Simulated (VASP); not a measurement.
# CsBr (Fm-3m) in VASP: reference runs

Reference runs on CsBr: the cell as given and a disturbed copy.

Program: VASP 6.6.1. These are calculated values, not measurements. Logs are shortened: lines on timing, memory, paths and dates and some standing lists are left out, and cuts for length are marked.

## 1. The crystal as given

It takes space group Fm-3m (No. 225, cubic). The conventional cell has a = 7.322 Å, b = 7.322 Å, c = 7.322 Å, α = 90.00°, β = 90.00°, γ = 90.00°. Cs (site symmetry m-3m) is surrounded by 6 Br at 3.66 Å. Br (site symmetry m-3m) has 6 Cs at 3.66 Å as nearest neighbours.

The cell comes from a database or a generator and needn't be the stable form of this composition.

## 2. Single point, PBE

Contents of INCAR:

```
SYSTEM = CsBr
ALGO = Normal
EDIFF = 1E-7
ENCUT = 520
GGA = PE
ISIF = 2
ISMEAR = -1
LASPH = .True.
LCHARG = .False.
LREAL = .False.
LWAVE = .False.
NBANDS = 15
NELM = 100
PREC = Accurate
SIGMA = 0.05
```

Contents of KPOINTS:

```
k-points
0
Gamma
  6 6 6
  0 0 0
```

Contents of POSCAR:

```
CsBr
1.0
    0.0000000000      3.6610350593      3.6610350593
    3.6610350593      0.0000000000      3.6610350593
    3.6610350593      3.6610350593      0.0000000000
Cs Br
1 1
Direct
    0.0000000000      0.0000000000      0.0000000000
    0.5000000000      0.5000000000      0.5000000000
```

Potentials or basis: VASP PAW PBE potentials, release 64 (Cs_sv, Br).

Started as:

```bash
cat potpaw_PBE.64/Cs_sv/POTCAR potpaw_PBE.64/Br/POTCAR > POTCAR
mpirun -np 1 vasp_std > vasp.out
```

OUTCAR:

```text
SYSTEM = CsBr
   EDIFF = 1E-7
   ENCUT = 520
   GGA = PE
   ISIF = 2
   ISMEAR = -1
   LASPH = .True.
   LREAL = .False.
   NELM = 100
   PREC = Accurate

 ion  position               nearest neighbor table
   1  0.000  0.000  0.000-
   2  0.500  0.500  0.500-

  LATTYP: Found a face centered cubic cell.
 ALAT       =     7.3220701186

  Lattice vectors:

 A1 = (   0.0000000000,   3.6610350593,   3.6610350593)
 A2 = (   3.6610350593,   0.0000000000,   3.6610350593)
 A3 = (   3.6610350593,   3.6610350593,   0.0000000000)

Analysis of symmetry for initial positions (statically):
=====================================================================
 Subroutine PRICEL returns:
 Original cell was already a primitive cell.

 Routine SETGRP: Setting up the symmetry group for a
 face centered cubic supercell.

 Subroutine GETGRP returns: Found 48 space group operations
 (whereof 48 operations were pure point group operations)
 out of a pool of 48 trial point group operations.

The static configuration has the point symmetry O_h .

Analysis of symmetry for dynamics (positions and initial velocities):
=====================================================================
 Subroutine PRICEL returns:
 Original cell was already a primitive cell.

 Routine SETGRP: Setting up the symmetry group for a
 face centered cubic supercell.

 Subroutine GETGRP returns: Found 48 space group operations
 (whereof 48 operations were pure point group operations)
 out of a pool of 48 trial point group operations.

The dynamic configuration has the point symmetry O_h .

 Subroutine INISYM returns: Found 48 space group operations
 (whereof 48 operations are pure point group operations),
 and found     1 'primitive' translations

----------------------------------------------------------------------------------------

                                     Primitive cell

  volume of cell :      98.1390

  direct lattice vectors                    reciprocal lattice vectors
     0.000000000  3.661035059  3.661035059    -0.136573398  0.136573398  0.136573398
     3.661035059  0.000000000  3.661035059     0.136573398 -0.136573398  0.136573398
     3.661035059  3.661035059  0.000000000     0.136573398  0.136573398 -0.136573398

  length of vectors
     5.177485433  5.177485433  5.177485433     0.236552065  0.236552065  0.236552065

  position of ions in fractional coordinates (direct lattice)
     0.000000000  0.000000000  0.000000000
     0.500000000  0.500000000  0.500000000

  ion indices of the primitive-cell ions
   primitive index   ion index
                 1           1
                 2           2

----------------------------------------------------------------------------------------

 KPOINTS: k-points

Automatic generation of k-mesh.
 Grid dimensions read from file:
 generate k-points for:    6    6    6

 Generating k-lattice:

  Cartesian coordinates                     Fractional coordinates (reciprocal lattice)
    -0.022762233  0.022762233  0.022762233     0.166666667  0.000000000  0.000000000
     0.022762233 -0.022762233  0.022762233     0.000000000  0.166666667  0.000000000
     0.022762233  0.022762233 -0.022762233     0.000000000  0.000000000  0.166666667

  Length of vectors
     0.039425344  0.039425344  0.039425344

  Shift w.r.t. Gamma in fractional coordinates (k-lattice)
     0.000000000  0.000000000  0.000000000

 Subroutine IBZKPT returns following result:
 ===========================================

 Found     16 irreducible k-points:

 Following reciprocal coordinates:
            Coordinates               Weight
  0.000000  0.000000  0.000000      1.000000
  0.166667  0.000000  0.000000      8.000000
  0.333333  0.000000  0.000000      8.000000
  0.500000  0.000000  0.000000      4.000000
  0.166667  0.166667  0.000000      6.000000
  0.333333  0.166667  0.000000     24.000000
[... 8 lines left out ...]
 -0.333333  0.333333  0.166667     24.000000
 -0.333333  0.500000  0.166667     12.000000
   k-points           NKPTS =     16   k-points in BZ     NKDIM =     16   number of bands    NBANDS=     15
   number of dos      NEDOS =    301   number of ions     NIONS =      2
   total plane-waves  NPLWV =  64000
   dimension x,y,z NGX =    40 NGY =   40 NGZ =   40
   dimension x,y,z NGXF=    80 NGYF=   80 NGZF=   80
   ions per type =               1   1
   NGX,Y,Z   is equivalent  to a cutoff of  12.84, 12.84, 12.84 a.u.
   NGXF,Y,Z  is equivalent  to a cutoff of  25.69, 25.69, 25.69 a.u.
 SYSTEM =  CsBr
   PREC   = accura    normal or accurate (medium, high low for compatibility)
   ISTART =      0    job   : 0-new  1-cont  2-samecut
   ICHARG =      2    charge: 1-file 2-atom 10-const
   ISPIN  =      1    spin polarized calculation?
   LNONCOLLINEAR =      F non collinear calculations
   LSORBIT =      F    spin-orbit coupling
   LASPH  =      T    aspherical Exc in radial PAW
   ENCUT  =  520.0 eV  38.22 Ry    6.18 a.u.   9.63  9.63  9.63*2*pi/ulx,y,z
   NELM   =    100;   NELMIN=  2; NELMDL= -5     # of ELM steps
   EDIFF  = 0.1E-06   stopping-criterion for ELM
   LREAL  =      F    real-space projection
   EDIFFG = 0.1E-05   stopping-criterion for IOM
   NSW    =      0    number of steps for IOM
   IBRION =     -1    ionic relax: 0-MD 1-quasi-New 2-CG
   NFREE  =      0    steps in history (QN), initial steepest desc. (CG)
   ISIF   =      2    stress and relaxation
   ISYM   =      2    0-nonsym 1-usesym 2-fastsym
   POTIM  = 0.5000    time-step for ionic-motion
   TEBEG  =    0.0;   TEEND  =   0.0 temperature during run
   PSTRESS=    0.0 pullay stress
   NELECT =      16.0000    total number of electrons
   NUPDOWN=      -1.0000    fix difference up-down
   EMIN   =  10.00;   EMAX   =-10.00  energy-range for DOS
   EFERMI =   0.00;   METHOD = LEGACY
   ISMEAR =    -1;   SIGMA  =   0.05  broadening in eV -4-tet -1-fermi 0-gaus
   EFERMI_NEDOS =   21; number of points for ismear=-14 and -15
   IALGO  =     38    algorithm
   IMIX   =      4    mixing-type and parameters
     AMIX     =   0.40;   BMIX     =  1.00
     AMIX_MAG =   1.60;   BMIX_MAG =  1.00
  volume/ion in A,a.u.               =      49.07       331.14
  Fermi-wavevector in a.u.,A,eV,Ry     =   0.894336  1.690051 10.882453  0.799838
  Thomas-Fermi vector in A             =   2.016529
   LORBIT       =      0    0 simple, 1 ext, 2 COOP (PROOUT), +10 PAW based schemes
   GGA     = PE    functional components
   LHFCALC =     F    Hartree Fock is set to
   AEXX    =    0.0000 exact exchange contribution
   IVDW    =     0    specifies the selected vdW correction
   LEPSILON=     F    determine dielectric tensor
   LRPA    =     F    only Hartree local field effects (RPA)
 non-spin polarized calculation
  energy-cutoff  :      520.00
  volume of cell :       98.14
 maximum number of plane-waves:      2685
 NGX is ok and might be reduce to    40
   NGX = 19   NGY = 19   NGZ = 19

 number of electron      15.9999997 magnetization

 Free energy of the ion-electron system (eV)
  ---------------------------------------------------
  ext. energy  EPLUGINS =         0.00000000
  ---------------------------------------------------
  free energy    TOTEN  =        -6.10178207 eV

  energy without entropy =       -6.10178207  energy(sigma->0) =       -6.10178207

 E-fermi :  -0.4888     XC(G=0):  -6.9941

 val. band max:       -1.6038393283   @ k =   0.0000   0.0000   0.0000
 cond. band min:       2.7265061512   @ k =   0.0000   0.0000   0.0000
 fundamental gap:      4.3303454795
 Fermi energy:        -0.4888104698

 k-point     1 :       0.0000    0.0000    0.0000
  band No.  band energies     occupation
      1     -20.9885      2.00000
      2     -13.6314      2.00000
      3      -7.7504      2.00000
      4      -7.7504      2.00000
      5      -7.7504      2.00000
      6      -1.6038      2.00000
      7      -1.6038      2.00000
      8      -1.6038      2.00000
      9       2.7265      0.00000
     10       4.8588      0.00000
     11       4.8588      0.00000
     12       4.8588      0.00000
     13       5.6224      0.00000
     14       5.6224      0.00000
     15       8.3968      0.00000

 k-point     2 :       0.1667    0.0000    0.0000
  band No.  band energies     occupation
      1     -20.9838      2.00000
      2     -13.6404      2.00000
      3      -7.7651      2.00000
      4      -7.7523      2.00000
      5      -7.7523      2.00000
      6      -1.8120      2.00000
      7      -1.6955      2.00000
      8      -1.6955      2.00000
      9       3.2915      0.00000
     10       4.7848      0.00000
     11       5.1419      0.00000
     12       5.1419      0.00000
     13       6.0091      0.00000
     14       6.0091      0.00000
     15       9.2142      0.00000

 k-point     3 :       0.3333    0.0000    0.0000
  band No.  band energies     occupation
      1     -20.9742      2.00000
      2     -13.6584      2.00000
      3      -7.7945      2.00000
      4      -7.7560      2.00000
      5      -7.7560      2.00000
      6      -2.1524      2.00000
      7      -1.8665      2.00000
      8      -1.8665      2.00000
      9       4.5318      0.00000
     10       4.9020      0.00000
     11       5.9089      0.00000
     12       5.9089      0.00000
     13       6.9921      0.00000
     14       6.9921      0.00000
     15       9.1950      0.00000

 k-point     4 :       0.5000    0.0000    0.0000
  band No.  band energies     occupation
      1     -20.9694      2.00000
      2     -13.6674      2.00000
      3      -7.8093      2.00000
      4      -7.7578      2.00000
      5      -7.7578      2.00000
      6      -2.2978      2.00000
      7      -1.9467      2.00000
      8      -1.9467      2.00000
      9       5.1025      0.00000
     10       5.2978      0.00000
     11       6.5462      0.00000
     12       6.5462      0.00000
     13       8.1758      0.00000
     14       8.1760      0.00000
     15       8.2388      0.00000
[... 163 lines left out ...]
 k-point    14 :       0.5000    0.3333    0.1667
  band No.  band energies     occupation
      1     -20.9685      2.00000
      2     -13.6468      2.00000
      3      -7.8748      2.00000
      4      -7.8670      2.00000
      5      -7.7751      2.00000
      6      -2.0457      2.00000
      7      -1.8643      2.00000
      8      -1.6775      2.00000
      9       4.3058      0.00000
     10       4.8453      0.00000
     11       6.2161      0.00000
     12       6.7138      0.00000
     13       7.0961      0.00000
     14       7.7148      0.00000
     15       7.9961      0.00000

 k-point    15 :      -0.3333    0.3333    0.1667
  band No.  band energies     occupation
      1     -20.9655      2.00000
      2     -13.6459      2.00000
      3      -7.9121      2.00000
      4      -7.9037      2.00000
      5      -7.7648      2.00000
      6      -2.0500      2.00000
      7      -1.7937      2.00000
      8      -1.7650      2.00000
      9       4.8854      0.00000
     10       4.8856      0.00000
     11       6.0049      0.00000
     12       6.7304      0.00000
     13       7.3150      0.00000
     14       7.8952      0.00000
     15       8.5136      0.00000

 k-point    16 :      -0.3333    0.5000    0.1667
  band No.  band energies     occupation
      1     -20.9644      2.00000
      2     -13.6353      2.00000
      3      -7.9922      2.00000
      4      -7.9069      2.00000
      5      -7.7885      2.00000
      6      -1.9154      2.00000
      7      -1.7209      2.00000
      8      -1.6767      2.00000
      9       4.0988      0.00000
     10       5.6018      0.00000
     11       5.6235      0.00000
     12       6.6905      0.00000
     13       7.2943      0.00000
     14       7.7881      0.00000
     15       8.7032      0.00000

------------------------ aborting loop because EDIFF is reached ----------------------------------------

  FORCE on cell =-STRESS in cart. coord.  units (eV):
  Direction    XX          YY          ZZ          XY          YZ          ZX
  --------------------------------------------------------------------------------------
  -------------------------------------------------------------------------------------
  Total        0.2055217      0.2055217      0.2055217      0.0000000     -0.0000000      0.0000000
  in kB        3.3552638      3.3552638      3.3552638      0.0000000     -0.0000000      0.0000000
  external PRESSURE =       3.3552638 kB  Pullay stress =       0.0000000 kB

 VOLUME and BASIS-vectors are now :
 -----------------------------------------------------------------------------
  energy-cutoff  :      520.00
  volume of cell :       98.14
      direct lattice vectors                 reciprocal lattice vectors
     0.000000000  3.661035059  3.661035059    -0.136573398  0.136573398  0.136573398
     3.661035059  0.000000000  3.661035059     0.136573398 -0.136573398  0.136573398
     3.661035059  3.661035059  0.000000000     0.136573398  0.136573398 -0.136573398

 POSITION                                       TOTAL-FORCE (eV/Angst)
 -----------------------------------------------------------------------------------
      0.00000      0.00000      0.00000        -0.000000      0.000000     -0.000000
      3.66104      3.66104      3.66104         0.000000     -0.000000      0.000000
 -----------------------------------------------------------------------------------
    total drift:                                0.000000     -0.000000      0.000000

  FREE ENERGIE OF THE ION-ELECTRON SYSTEM (eV)
  ---------------------------------------------------
  free  energy   TOTEN  =        -6.1017820726 eV

  energy  without entropy=       -6.1017820725  energy(sigma->0) =       -6.10178207
```

Wall time 29 s (1 thread of Intel Xeon Platinum 8559C (Emerald Rapids), shared host); peak memory 0.23 GiB.

What came out:

| Quantity | Value |
| --- | --- |
| Free energy | -6.1018 eV |
| Pressure | 0.3 GPa |
| Band gap on the k mesh | 4.33 eV, direct |

Caveat: spin-orbit coupling is left out, which moves the levels of the heavy elements. PBE gaps usually lie below the measured ones, often by a third to a half.

## 3. Single point, PBE (atoms moved at random, drawn with an rms of 0.05 Å)

Contents of INCAR:

```
PREC = Accurate
ENCUT = 520
EDIFF = 1E-7
ISMEAR = -1
SIGMA = 0.05
LREAL = F
LASPH = T
NELM = 100
ALGO = Normal
ISIF = 2
LWAVE = F
LCHARG = F
GGA = PE
NBANDS = 15
```

Contents of KPOINTS:

```
regular mesh
0
Gamma
  6 6 6
```

Contents of POSCAR:

```
CsBr
1.0
    0.0000000000      3.6610350593      3.6610350593
    3.6610350593      0.0000000000      3.6610350593
    3.6610350593      3.6610350593      0.0000000000
Cs Br
1 1
Direct
   -0.0035120000      0.0014610000      0.0041110000
    0.5005020000      0.4980900000      0.4989750000
```

Potentials or basis: VASP PAW PBE potentials, release 64 (Cs_sv, Br).

Started as:

```bash
cat potpaw_PBE.64/Cs_sv/POTCAR potpaw_PBE.64/Br/POTCAR > POTCAR
mpirun -np 1 vasp_std > vasp.out
```

It took 1.8 min on 1 thread of Intel Xeon Platinum 8559C (Emerald Rapids), shared host; peak memory 0.34 GiB.

It converged, with:

| Quantity | Value |
| --- | --- |
| Free energy | -6.1013 eV |
| Pressure | 0.3 GPa |
| Largest force | 0.028 eV/Å |
| Band gap on the k mesh | 4.33 eV, direct |

Forces in eV/Å, atoms in the order of the input:
```
Cs  -0.027 -0.004  0.002
Br   0.027  0.004 -0.002
```

Levels at points of the mesh, in eV from the valence-band top:
```tsv
k point	band 5	band 6	band 7	band 8	band 9	band 10	band 11	band 12
(0.00, 0.00, 0.00)	-6.15	0.00	0.00	0.00	4.33	6.46	6.46	6.46
(0.50, 0.00, 0.00)	-6.15	-0.69	-0.34	-0.34	6.71	6.90	8.15	8.15
(0.00, 0.50, 0.00)	-6.15	-0.69	-0.34	-0.34	6.71	6.90	8.15	8.15
(0.00, 0.00, 0.50)	-6.15	-0.69	-0.34	-0.34	6.71	6.90	8.15	8.15
(0.50, 0.50, 0.50)	-6.15	-0.69	-0.34	-0.34	6.71	6.90	8.15	8.15
(0.50, 0.50, 0.00)	-6.26	-0.12	-0.03	-0.03	5.09	6.66	8.12	8.61
(0.00, 0.50, 0.50)	-6.26	-0.12	-0.03	-0.03	5.09	6.66	8.12	8.54
(0.50, 0.00, 0.50)	-6.26	-0.12	-0.03	-0.03	5.09	6.66	8.12	8.60
```

Caveat: spin-orbit coupling is left out, which moves the levels of the heavy elements.
